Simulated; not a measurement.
Al2Os: course of a relaxation

Computed with DFT PBEsol, scalar-relativistic, plane waves, PAW. (420 eV cutoff, 12×12×4 k-mesh, Gaussian smearing of 0.02 eV, no spin polarisation)

What was changed: biaxial strain in the a-b plane, c and atoms relaxed: +4.5 %.

Spin–orbit coupling is left out, which can shift energies with elements as heavy as these.

Input:

```yaml
crystal:
  lattice:
    - [3.2974851962, 0.0, 0.0]
    - [0.0, 3.2974851962, 0.0]
    - [0.0, 0.0, 8.0729320689]
  atoms:
    - { symbol: Al, position: [0.0, 0.0, 0.3367681144] }
    - { symbol: Al, position: [0.5, 0.5, 0.1632318856] }
    - { symbol: Al, position: [0.5, 0.5, 0.8367681144] }
    - { symbol: Al, position: [0.0, 0.0, 0.6632318856] }
    - { symbol: Os, position: [0.0, 0.0, 0.0] }
    - { symbol: Os, position: [0.5, 0.5, 0.5] }
basis:
  ecutwfc: 420
kpoints:
  mp_grid: { grid: [12, 12, 4] }
hamiltonian:
  xc: pbesol
scf:
  occupations: { method: gaussian, width: 0.02 }
output:
  forces: true
  stress: true
  eigenvalues: true
relax:
  adjacent_minimum: "off"
  f_tol: 0.008
  max_steps: 40
  cell: { stress_tol: 0.05, fix: [a, b, gamma] }
```

F is the free energy. Steps run on the plane waves of an earlier cell, but the last one, and at times one on the way, on a freshly chosen basis, so a repeated geometry can differ a little in energy. The held parts of the cell keep their stress, so P needn't end at zero.

Steps:

| step | F − F(1) (eV) | largest force component (eV/Å) | V (Å³/atom) | P (GPa) |
| --- | --- | --- | --- | --- |
| 1 | 0.0000 | 0.158 | 14.630 | -9.64 |
| 2 | -0.0019 | 0.060 | 14.687 | -10.49 |
| 3 | -0.0027 | 0.004 | 14.661 | -10.13 |
| 4 | -0.0027 | 0.001 | 14.659 | -10.11 |
| 5 | -0.0028 | 0.001 | 14.659 | -10.11 |

Relaxed structure:

```
CELL_PARAMETERS angstrom
3.29749 0.00000 0.00000
0.00000 3.29749 0.00000
0.00000 0.00000 8.08878
ATOMIC_POSITIONS crystal
Al 0.00000 0.00000 0.33594
Al 0.50000 0.50000 0.16406
Al 0.50000 0.50000 0.83594
Al 0.00000 0.00000 0.66406
Os 0.00000 0.00000 0.00000
Os 0.50000 0.50000 0.50000
```

The structure is tetragonal, space group I4/mmm (No. 139). The conventional cell has a = 3.297 Å, b = 3.297 Å, c = 8.089 Å, α = 90.00°, β = 90.00°, γ = 90.00°. Al (site symmetry 4mm) has 5 Al at 2.65 to 2.71 Å and 5 Os at 2.68 to 2.72 Å as nearest neighbours. Os (site symmetry 4/mmm) is surrounded by 10 Al at 2.68 to 2.72 Å.

The run converged. The run took about 60 core-seconds.